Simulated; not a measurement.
# CrAgS2 (R3m): a series of runs

The runs below take CrAgS2 through band structure, Born charges and dielectric tensor, single point, equation of state, with LDA, LDA+U, PBE, RPBE.

Program: an electronic-structure code. These are calculated values, not measurements. Logs are shortened: lines on timing, memory, paths and dates and some standing lists are left out, and cuts for length are marked.

### 1 The crystal as given

It takes space group R3m (No. 160, trigonal). Conventional cell: a = 3.497 Å, b = 3.497 Å, c = 20.481 Å, α = 90.00°, β = 90.00°, γ = 120.00°. Ag (site symmetry 3m) is surrounded by 4 S at 2.36 to 2.71 Å. Around Cr (site symmetry 3m) lie 6 S at 2.39 to 2.45 Å. S (site symmetry 3m) has 3 Cr at 2.45 Å and 3 Ag at 2.71 Å as nearest neighbours. S (site symmetry 3m) is surrounded by 1 Ag at 2.36 Å and 3 Cr at 2.39 Å.

### 2 Band structure, LDA, collinear spin, ferromagnetic start

Input file input.yaml:

```yaml
crystal:
  lattice:
    - [1.7487, 1.0096124157, 6.827]
    - [-1.7487, 1.0096124157, 6.827]
    - [0.0, -2.0192248315, 6.827]
  atoms:
    - { symbol: Ag, position: [0.844, 0.844, 0.844] }
    - { symbol: Cr, position: [0.0, 0.0, 0.0], spin: 3.0 }
    - { symbol: S, position: [0.2659, 0.2659, 0.2659] }
    - { symbol: S, position: [0.7287, 0.7287, 0.7287] }
hamiltonian:
  xc: lda
  pseudopotentials: { kind: paw }
magnetization:
  spin_polarized: true
kpoints:
  mp_grid: { grid: [9, 9, 9] }
  band_path:
    path:
      - [[0.0, 0.0, 0.0], [0.5, 0.0, 0.0], [0.5, 0.1812466927, -0.1812466927]]
      - [[0.8187533073, 0.5, 0.1812466927], [0.5, 0.5, 0.5], [0.0, 0.0, 0.0], [0.3406233464, 0.0, -0.3406233464]]
      - [[0.6593766536, 0.3406233464, 0.0], [0.5, 0.5, 0.0], [0.6593766536, 0.6593766536, 0.1812466927], [0.5, 0.5, 0.5]]
      - [[0.5, 0.0, 0.0], [0.8187533073, 0.3406233464, 0.3406233464]]
    npoints: 14
scf:
  occupations: { method: fermi_dirac, width: 0.05 }
  n_extra_bands: 10
output:
  forces: true
  stress: true
  eigenvalues: true
  fatbands: true
```

Potentials or basis: built-in PAW.

Started as:

```console
dft run input.yaml --threads 2 --pin off --max-ram 5120MiB --backend cpu --events-out ev --progress --plain --runs-dir out
```

What it wrote:

```text
Warning: RAYON_NUM_THREADS=2 ignored (pool sized by the plan → 2); use --threads N
basis.fft_grid_basis auto: the FFT boxes are laid along the combinations [[1, 0, -1], [0, 1, -1], [0, 0, 1]] of the cell's own vectors, 3.497, 3.497 and 7.119 Å long. The dense box has 24×24×48 points. Along the cell's own vectors, as sized, it would have 48×48×48, 4.00 times as many. Of the 6 symmetry operations that the crystal satisfies within crystal.symmetry.tolerance (time reversal apart; of a slab, those that keep its plane) the dense box along the cell's own vectors carries 6, and the one as laid loses 4 of those. basis.fft_grid_basis: typed keeps the cell's own vectors: state it where this run's energies or levels are differenced outside the engine with another run's, or held beside a run that keeps those vectors.
scf.n_extra_bands = 10 over 23 filled bands (N_el = 45.0): the run solves 33 bands
Engine: dft, x86_64-unknown-linux-gnu
Pseudopotentials: kind: paw
Pseudopotential: Ag, paw, valence charge 19, recommended cutoff 420 eV (normal), Ag.paw
Pseudopotential: Cr, paw, valence charge 14, recommended cutoff 420 eV (normal), Cr.paw
Pseudopotential: S, paw, valence charge 6, recommended cutoff 420 eV (normal), S.paw
Functional definition: SPW92
  exchange = slater_x
  correlation = pw_c
Crystal: 4 atoms, lattice volume = 72.319 Å³
Basis set: ecut = 420 eV, 1415 PW (Γ), FFT grids on a1−a3, a2−a3, a3
Bands: 33, of which v1, the nominal top of the filled ones, is band 23 counted from 1 (22 counted from 0)
Symmetry: 6 space group operations
Space group: R3m (ITA 160), of the structure as read, at distance tolerance 4.2e-5 Å
Magnetic group: BNS 160.65 (UNI 1295), of the structure as read, at distance tolerance 4.2e-5 Å
k-points: 85 of 729 (time reversal used)
Non-local potential: Ag, projectors of the file, l = 0: 3, l = 1: 2, l = 2: 2, l = 3: 1
Non-local potential: Cr, projectors of the file, l = 0: 3, l = 1: 2, l = 2: 3, l = 3: 1
Non-local potential: S, projectors of the file, l = 0: 2, l = 1: 2, l = 2: 2
PAW form: soft (Blöchl's): semilocal exchange-correlation on the pseudo side does not see the compensation charge
PAW frozen core: Ag, regenerated for the run's functional, and the local potential with it (the file was generated under x = pbe(κ = 0.804, μ = 0.2195149727645171), c = pbe(β = 0.06672455060314922))
PAW frozen core: Cr, regenerated for the run's functional, and the local potential with it (the file was generated under x = pbe(κ = 0.804, μ = 0.2195149727645171), c = pbe(β = 0.06672455060314922))
PAW frozen core: S, regenerated for the run's functional, and the local potential with it (the file was generated under x = pbe(κ = 0.804, μ = 0.2195149727645171), c = pbe(β = 0.06672455060314922))
PAW one-centre angular grid: Ag, 590 points (default); XC on 64 Gauss nodes
PAW one-centre angular grid: Cr, 590 points (default); XC on 64 Gauss nodes
PAW one-centre angular grid: S, 110 points (default); XC on 64 Gauss nodes
Initial density: superposition of atomic densities (chi_scale 0.1, normalization cell, long waves kept (reshape's long-wave potential 0.20 eV rms))
Starting moments: Σ|m| = 3 μB on 1 of 4 sites
Initial wavefunctions: pseudopotential atomic-orbital guess
Functional: x = slater, c = lda
SCF iter   1: F=—  HF=-12523.593499 eV  |F-HF|=—  |Δ(HF+E_count)|=         —  Δρ=3.99e-2 (↑3.99e-2 ↓3.67e-2)  dr2=1.08e1  dr2_m=1.90e-1  M=2.973 μB ∫|m|=3.085 μB  β_m=0.30  ethr=3.10e-3  ⟨swp⟩=5.3  Hψ=22819  notcnv=0  defer=10
Mixer restart at iter 1: flushing history
preconditioner: auto → Kerker (q_TF=auto, 2.521 Å⁻¹)  [metal: Δε(μ)=0.044 eV  Ē_g=9.484 eV  σ=0.050 eV  W_gap=0.21  n_scr=22 (ndim 8)  ℏωp=23.5 eV  f_vac=0.000  D(μ)=0.40/eV (n_scr^D=2)]
spin=Collinear: Kerker preconditioning applied to the charge; magnetization (m = ρ↑ − ρ↓) channel mixes plain (no charge-response kernel on spin).
SCF iter   2: F=—  HF=-12522.636939 eV  |F-HF|=—  |Δ(HF+E_count)|=   9.57e-1  Δρ=2.23e-2 (↑2.23e-2 ↓2.04e-2)  dr2=3.97e0  dr2_m=1.13e-1  M=2.997 μB ∫|m|=3.126 μB  β_m=0.44  ethr=3.10e-3  ⟨swp⟩=2.0  Hψ=9168  notcnv=0  defer=605
preconditioner: auto → Resta (q_TF=auto, 2.521 Å⁻¹)  ε∞=6.9  [insulator: Δε(μ)=0.300 eV  Ē_g=9.722 eV  σ=0.050 eV  W_gap=0.90  n_scr=22 (ndim 8)  ℏωp=23.5 eV  f_vac=0.000  D(μ)=0.07/eV (n_scr^D=0)  ε∞_Penn≈6.9]
spin=Collinear: Resta preconditioning applied to the charge; magnetization (m = ρ↑ − ρ↓) channel mixes plain (no charge-response kernel on spin).
SCF iter   3: F=—  HF=-12521.913515 eV  |F-HF|=—  |Δ(HF+E_count)|=   7.23e-1  Δρ=9.60e-3 (↑9.60e-3 ↓9.33e-3)  dr2=8.42e-1  dr2_m=2.42e-2  M=2.999 μB ∫|m|=3.172 μB  β_m=0.56  ethr=3.10e-3  ⟨swp⟩=2.1  Hψ=7445  notcnv=0  defer=631
SCF iter   4: F=—  HF=-12521.746202 eV  |F-HF|=—  |Δ(HF+E_count)|=   1.67e-1  Δρ=3.45e-3 (↑3.45e-3 ↓3.04e-3)  dr2=3.48e-2  dr2_m=5.93e-4  M=2.999 μB ∫|m|=3.200 μB  β_m=0.71  ethr=1.87e-3  ⟨swp⟩=2.3  Hψ=7899  notcnv=0  defer=706
SCF iter   5: F=—  HF=-12521.751801 eV  |F-HF|=—  |Δ(HF+E_count)|=         —  Δρ=2.14e-3 (↑2.14e-3 ↓1.52e-3)  dr2=5.96e-3  dr2_m=7.72e-4  M=2.999 μB ∫|m|=3.213 μB  β_m=0.71  ethr=7.74e-5  ⟨swp⟩=2.0  Hψ=10014  notcnv=0  defer=706
Mixer restart at iter 5: flushing history
SCF iter   6: F=—  HF=-12521.750676 eV  |F-HF|=—  |Δ(HF+E_count)|=   1.13e-3  Δρ=8.52e-4 (↑8.52e-4 ↓6.74e-4)  dr2=1.94e-3  dr2_m=1.29e-5  M=2.999 μB ∫|m|=3.208 μB  β_m=0.68  ethr=1.32e-5  ⟨swp⟩=2.0  Hψ=10010  notcnv=0  defer=701
SCF iter   7: F=—  HF=-12521.750537 eV  |F-HF|=—  |Δ(HF+E_count)|=   1.39e-4  Δρ=6.16e-4 (↑6.16e-4 ↓3.08e-4)  dr2=5.55e-4  dr2_m=4.30e-5  M=2.999 μB ∫|m|=3.211 μB  β_m=0.72  ethr=4.31e-6  ⟨swp⟩=2.0  Hψ=9196  notcnv=0  defer=701
SCF iter   8: F=—  HF=-12521.750638 eV  |F-HF|=—  |Δ(HF+E_count)|=   1.01e-4  Δρ=2.51e-4 (↑2.51e-4 ↓2.32e-4)  dr2=1.79e-4  dr2_m=2.54e-6  M=2.999 μB ∫|m|=3.211 μB  β_m=0.73  ethr=1.23e-6  ⟨swp⟩=2.3  Hψ=8216  notcnv=0  defer=701
SCF iter   9: F=—  HF=-12521.750634 eV  |F-HF|=—  |Δ(HF+E_count)|=   3.63e-6  Δρ=1.11e-4 (↑1.11e-4 ↓6.51e-5)  dr2=2.99e-5  dr2_m=5.93e-7  M=2.999 μB ∫|m|=3.211 μB  β_m=0.72  ethr=3.97e-7  ⟨swp⟩=2.2  Hψ=7628  notcnv=0  defer=701
SCF iter  10: F=—  HF=-12521.750630 eV  |F-HF|=—  |Δ(HF+E_count)|=   4.41e-6  Δρ=3.87e-5 (↑3.87e-5 ↓1.93e-5)  dr2=2.48e-6  dr2_m=8.78e-8  M=2.999 μB ∫|m|=3.210 μB  β_m=0.86  ethr=6.64e-8  ⟨swp⟩=2.5  Hψ=8720  notcnv=0  defer=701
SCF iter  11: F=—  HF=-12521.750631 eV  |F-HF|=—  |Δ(HF+E_count)|=   1.20e-6  Δρ=1.02e-5 (↑1.02e-5 ↓6.76e-6)  dr2=2.36e-7  dr2_m=3.02e-9  M=2.999 μB ∫|m|=3.210 μB  β_m=0.93  ethr=5.50e-9  ⟨swp⟩=2.2  Hψ=7830  notcnv=0  defer=701
SCF iter  12: F=—  HF=-12521.750631 eV  |F-HF|=—  |Δ(HF+E_count)|=   6.54e-8  Δρ=9.73e-7 (↑9.73e-7 ↓8.91e-7)  dr2=4.04e-9  dr2_m=4.59e-11  M=2.999 μB ∫|m|=3.210 μB  β_m=0.97  ethr=5.24e-10  ⟨swp⟩=2.5  Hψ=8570  notcnv=0  defer=701
SCF iter  13: F=-12521.750631 eV  HF=-12521.750631 eV  |F-HF|=2.58e-10  |Δ(HF+E_count)|=   1.02e-9  Δρ=3.46e-7 (↑3.46e-7 ↓2.44e-7)  dr2=4.04e-10  dr2_m=3.35e-12  M=2.999 μB ∫|m|=3.210 μB  ethr=8.98e-12  ⟨swp⟩=7.9  Hψ=23305  notcnv=0
SCF 1 converged in 13 iterations: F = -12521.750631 eV  dr2 = 4.04e-10
NSCF: frozen V_eff on 130 k-points
SCF converged after 13 iterations
Magnetization: 2.9987 μB (23.9994 up, 21.0006 down)
Absolute magnetization: 3.2130 μB (∫|ρ↑−ρ↓|, with the PAW one-centre terms)
Spin contamination: 0.0641 ħ² per cell (⟨S²⟩ above its minimum at these occupations)
Per-site moments (μB) at R_I (Å): [(0.01068551744185346, 0.97410196125), (2.634876979710266, 0.9840914481897016), (-0.010087729841878338, 1.0091264239163968), (-0.048954741890243396, 0.97410196125)]
Free energy (F): -12521.750631 eV
Harris-Foulkes:  -12521.750631 eV  (|F-HF|=2.58e-10)
Internal energy: -12521.750221 eV  (E = F + TS)
E sigma→0 (E₀):  -12521.750426 eV
Entropy (-TS):   -0.000410 eV (-0.102 meV/atom)
Fermi energy:    10.271972 eV
--- Per-component energies (eV) ---
  E_band       = -588.329616
  E_kinetic    = 1083.111763
  E_local      = -5034.845702  (includes V_loc(G=0)·N_el)
  E_nonlocal   = 232.843923
  E_hartree    = 2191.829961
  E_xc         = -512.493704
  E_vxc        = -584.919262  (∫ρ·V_xc dr)
  E_paw        = -6051.955347  (= ΣΔE_a)
  E_vpaw       = -668.181397  (= ΣTr[D̂ρ^β])
  E_aug_tail   = 0.000617  (compensation charges beyond the density's cutoff)
  E_ewald      = -4431.638060
  E_core_change = 1.396327  (= ΣΔE_core)
  E_smearing   = -0.000410  (= −TS)
  E_closure    = 0.000000  (closes the sum)
  Σ components = -12521.750631   (vs F -12521.750631, Δ=0.00e0)
--- Forces (eV/Å), atoms counted from 1 ---
  atom   1  Ag    -0.00000000    -0.00000000     0.43607409
  atom   2  Cr     0.00000000     0.00000000    -0.07526278
  atom   3  S      0.00000000    -0.00000000     0.27644624
  atom   4  S      0.00000000     0.00000000    -0.63725320
  max |Σ_I F_I| component: 4.34e-6 eV/Å
--- Stress (GPa, compression-positive) ---
       -6.438597       0.000000       0.000000
        0.000000      -6.438597       0.000000
        0.000000       0.000000      -8.387441
  P = ⅓ Tr σ = -7.0882 GPa (-70.882 kbar)
--- Band table (eV; the first three rows and the last of 170) ---
  k-point 0 ↑: bands = ["-81.1835", "-61.9606", "-44.8180", "-44.7114", "-44.7114", "-33.6683", "-33.6279", "-33.6279", "-4.1380", "-2.7081", "3.5228", "5.2048", "5.8734", "5.8734", "6.1979", "6.1979", "6.5870", "6.5870", "8.5607", "8.7938", "8.7938", "8.9400", "9.7968", "9.7968", "11.8840", "12.1617", "12.1617", "15.4914", "17.5800", "18.0444", "18.0444", "19.7068", "19.9593"]
  k-point 1 ↑: bands = ["-81.1834", "-61.9604", "-44.8179", "-44.7127", "-44.7117", "-33.6678", "-33.6313", "-33.6287", "-4.0076", "-2.6639", "3.6738", "5.2487", "5.7797", "5.8759", "6.0146", "6.2108", "6.4108", "6.6535", "8.3459", "8.5747", "8.7619", "9.0675", "9.5325", "9.9449", "11.5699", "12.0361", "12.4754", "16.1080", "17.5872", "17.9865", "18.4693", "18.6894", "19.9658"]
  k-point 2 ↑: bands = ["-81.1833", "-61.9598", "-44.8176", "-44.7159", "-44.7126", "-33.6665", "-33.6398", "-33.6308", "-3.6450", "-2.5520", "4.0545", "5.1895", "5.3859", "5.7663", "5.8255", "6.2852", "6.3257", "6.7782", "7.3742", "8.2830", "8.7813", "9.1800", "9.5820", "10.0061", "10.9519", "11.8488", "13.2563", "16.1580", "17.0090", "18.0835", "18.5545", "19.3534", "19.6632"]
  k-point 84 ↓: bands = ["-81.1786", "-59.1511", "-44.8071", "-44.7100", "-44.7090", "-30.9666", "-30.8752", "-30.8720", "-3.7722", "-2.8603", "4.3646", "5.5896", "5.8412", "5.9769", "6.1841", "6.2577", "6.4566", "7.6752", "7.7574", "8.7374", "9.1527", "11.1787", "11.4243", "11.9190", "12.7357", "13.4242", "14.1767", "15.9293", "16.8867", "18.3272", "19.0593", "19.3104", "20.3646"]
```

Wall time 96 s (2 threads of Intel Xeon at 2.50GHz (Skylake/Cascade Lake), shared host); peak memory 0.59 GiB.

What came out:

| Quantity | Value |
| --- | --- |
| Free energy | -12521.7506 eV |
| Pressure | -7.1 GPa |
| Largest force | 0.637 eV/Å |
| Band gap on the k mesh | 0.43 eV, indirect (least direct gap 0.65 eV) |
| Band gap along the path | 0.39 eV, indirect (least direct gap 0.67 eV) |
| Net moment | 3.00 μB per cell |
| Absolute moment | 3.21 μB per cell |
| Site moments | Ag +0.01; Cr +2.63; S -0.01, -0.05 μB |

Forces in eV/Å, atoms in the order of the input:
```
Ag   0.000  0.000  0.436
Cr   0.000  0.000 -0.075
S    0.000  0.000  0.276
S    0.000  0.000 -0.637
```

Stress tensor (GPa, compression positive):
```
-6.44  0.00  0.00
 0.00 -6.44  0.00
 0.00  0.00 -8.39
```

Levels at the corners of the path, in eV from the valence-band top:
Spin up:
```
point  band 22  band 23  band 24  band 25  band 26  band 27
    Γ    -1.11    -0.26    -0.26     1.83     2.11     2.11
    L    -1.25    -0.69    -0.47     1.34     1.73     3.76
   B1    -0.97    -0.41    -0.35     1.07     1.58     3.77
    B    -0.97    -0.41    -0.35     1.07     1.58     3.77
    Z    -0.62    -0.62    -0.40     2.33     2.33     3.58
    Γ    -1.11    -0.26    -0.26     1.83     2.11     2.11
    X    -0.98    -0.41    -0.33     1.03     1.57     3.77
    Q    -0.98    -0.41    -0.33     1.03     1.57     3.77
    F    -1.17    -0.69    -0.51     1.98     2.21     2.53
   P1    -1.20    -0.68    -0.49     1.65     2.09     2.75
    Z    -0.62    -0.62    -0.40     2.33     2.33     3.58
    L    -1.25    -0.69    -0.47     1.34     1.73     3.76
    P    -1.20    -0.68    -0.49     1.65     2.09     2.75
```
Spin down:
```csv
point,band 19,band 20,band 21,band 22,band 23,band 24
Γ,-1.46,-0.21,-0.21,0.79,1.07,1.07
L,-2.56,-1.89,-1.47,0.65,1.94,2.08
B1,-2.72,-1.87,-1.62,1.42,1.77,1.98
B,-2.72,-1.87,-1.62,1.42,1.77,1.98
Z,-2.42,-0.59,-0.59,1.08,1.08,1.70
Γ,-1.46,-0.21,-0.21,0.79,1.07,1.07
X,-2.83,-1.85,-1.66,1.43,1.82,1.96
Q,-2.83,-1.85,-1.66,1.43,1.82,1.96
F,-2.26,-1.98,-1.64,0.39,1.97,2.10
P1,-2.24,-1.82,-1.71,0.44,1.97,2.07
Z,-2.42,-0.59,-0.59,1.08,1.08,1.70
L,-2.56,-1.89,-1.47,0.65,1.94,2.08
P,-2.24,-1.82,-1.71,0.44,1.97,2.07
```

Caveat: a cell with one magnetic atom can't hold antiferromagnetic order, which such compounds often take; the PAW data sets come from PBE, with cores solved anew for the run's functional, which leaves a small shift of forces and pressure.

### 3 Band structure, LDA+U, collinear spin, ferromagnetic start

input.yaml, as its differences from that of step 2:

```diff
@@ -13,2 +13,6 @@
   pseudopotentials: { kind: paw }
+  hubbard:
+    sites:
+      - { species: Ag, l: d, u_eff: 3.5 }
+      - { species: Cr, l: d, u_eff: 1.0 }
 magnetization:
@@ -31,2 +35,2 @@
   eigenvalues: true
-  fatbands: true
+  fatbands: false
```

Potentials or basis: built-in PAW.

Started as:

```console
dft run input.yaml --threads 2 --pin off --max-ram 5120MiB --backend cpu --events-out ev --progress --plain --runs-dir out
```

It took 77 s on 2 threads of Intel Xeon at 2.50GHz (Skylake/Cascade Lake), shared host; peak memory 0.71 GiB.

The run converged. Its results:

| Property | Result |
| --- | --- |
| Free energy | -12520.8845 eV |
| Pressure | -5.3 GPa |
| Largest force | 0.749 eV/Å |
| Band gap on the k mesh | 0.79 eV, indirect (least direct gap 0.95 eV) |
| Band gap along the path | 0.74 eV, indirect (least direct gap 0.95 eV) |
| Net moment | 3.00 μB per cell |
| Absolute moment | 3.33 μB per cell |
| Site moments | Ag +0.00; Cr +2.72; S -0.04, -0.08 μB |

Forces on the atoms (eV/Å):
```
Ag   0.000  0.000  0.524
Cr   0.000  0.000 -0.105
S    0.000  0.000  0.329
S    0.000  0.000 -0.749
```

Stress tensor (GPa, compression positive):
```
-4.97  0.00  0.00
 0.00 -4.97  0.00
 0.00  0.00 -6.04
```

Levels at the corners of the path, in eV from the valence-band top:
Spin up:
| point | band 22 | band 23 | band 24 | band 25 | band 26 | band 27 |
| --- | --- | --- | --- | --- | --- | --- |
| Γ | -1.30 | -0.08 | -0.08 | 2.08 | 2.28 | 2.28 |
| L | -1.45 | -1.03 | -0.76 | 1.50 | 1.90 | 4.06 |
| B1 | -1.30 | -0.63 | -0.58 | 1.24 | 1.72 | 4.07 |
| B | -1.30 | -0.63 | -0.58 | 1.24 | 1.72 | 4.07 |
| Z | -0.60 | -0.38 | -0.38 | 2.48 | 2.48 | 3.84 |
| Γ | -1.30 | -0.08 | -0.08 | 2.08 | 2.28 | 2.28 |
| X | -1.31 | -0.63 | -0.56 | 1.20 | 1.71 | 4.07 |
| Q | -1.31 | -0.63 | -0.56 | 1.20 | 1.71 | 4.07 |
| F | -1.36 | -1.03 | -0.81 | 2.13 | 2.36 | 2.80 |
| P1 | -1.39 | -1.02 | -0.78 | 1.81 | 2.25 | 3.01 |
| Z | -0.60 | -0.38 | -0.38 | 2.48 | 2.48 | 3.84 |
| L | -1.45 | -1.03 | -0.76 | 1.50 | 1.90 | 4.06 |
| P | -1.39 | -1.02 | -0.78 | 1.81 | 2.25 | 3.01 |
Spin down:
```
point  band 18  band 19  band 20  band 21  band 22  band 23  band 24  band 25
    Γ    -2.46    -1.31    -0.07    -0.07     1.23     1.62     1.62     2.71
    L    -2.65    -2.43    -2.11    -1.43     1.18     2.49     2.61     3.20
   B1    -3.27    -2.83    -1.99    -1.73     1.99     2.27     2.51     2.75
    B    -3.27    -2.83    -1.99    -1.73     1.99     2.27     2.51     2.75
    Z    -2.27    -2.27    -0.38    -0.38     1.63     1.63     2.20     3.81
    Γ    -2.46    -1.31    -0.07    -0.07     1.23     1.62     1.62     2.71
    X    -3.19    -2.88    -1.98    -1.76     1.99     2.33     2.48     2.72
    Q    -3.19    -2.88    -1.98    -1.76     1.99     2.33     2.48     2.72
    F    -2.37    -2.05    -1.90    -1.70     0.87     2.52     2.66     3.23
   P1    -2.36    -2.18    -1.80    -1.74     0.93     2.52     2.62     3.19
    Z    -2.27    -2.27    -0.38    -0.38     1.63     1.63     2.20     3.81
    L    -2.65    -2.43    -2.11    -1.43     1.18     2.49     2.61     3.20
    P    -2.36    -2.18    -1.80    -1.74     0.93     2.52     2.62     3.19
```

Eigenvalues of the final occupation matrices:
| site | spin | trace | eigenvalues |
| --- | --- | --- | --- |
| site 1 | 1 | 4.94 | 0.98 0.99 0.99 1.00 1.00 |
| site 1 | 2 | 4.94 | 0.97 0.99 0.99 1.00 1.00 |
| site 2 | 1 | 3.94 | 0.50 0.50 0.98 0.98 0.98 |
| site 2 | 2 | 0.87 | 0.09 0.10 0.10 0.30 0.30 |

Caveat: the magnetic or orbital state may not be the lowest; a cell with one magnetic atom can't hold antiferromagnetic order, which such compounds often take; the PAW data sets come from PBE, with cores solved anew for the run's functional, which leaves a small shift of forces and pressure. The state reached can hang on the start; a lower one may exist.

(Continued in part 2 of 3.)
